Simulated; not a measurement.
Space group Fm-3m (No. 225). a = 8.899 Å, b = 8.899 Å, c = 8.899 Å, α = 90.00°, β = 90.00°, γ = 90.00°
```csv
atom,site,symmetry,x,y,z
K,8c,-43m,0.2500,0.2500,0.7500
Na,4b,m-3m,0.5000,0.0000,0.0000
Y,4a,m-3m,0.0000,0.0000,0.0000
F,24e,4m.m,0.2437,0.0000,0.0000
```

Equation of state of this K₂NaYF₆ structure (not necessarily the ground state), with shape and atoms relaxed at each volume where symmetry leaves them free. Method: DFT PBE, scalar-relativistic, plane waves, PAW.

Settings: cutoff 420 eV, Γ-centred mesh 6×6×6 on the computed 10-atom cell, Gaussian smearing of 0.02 eV; no spin polarisation.

```csv
V (Å³/atom),E − E(largest V) (meV/atom),P (GPa),gap on mesh (eV)
15.507,19.61,6.16,6.84
16.035,2.69,4.15,6.69
16.564,-8.08,2.50,6.54
17.092,-13.97,1.11,6.41
17.621,-15.68,-0.03,6.28
18.150,-14.00,-0.95,6.16
18.678,-9.51,-1.74,6.05
19.383,0.00,-2.55,5.91
```

Q: Fit a third-order Birch–Murnaghan equation to E(V).

A: V0 = 17.61 Å³/atom, B0 = 34 GPa, B0' = 5.4.

Cost: 8 runs of about 5 core-minutes in all, on AMD EPYC (Zen 3) (shared hosts).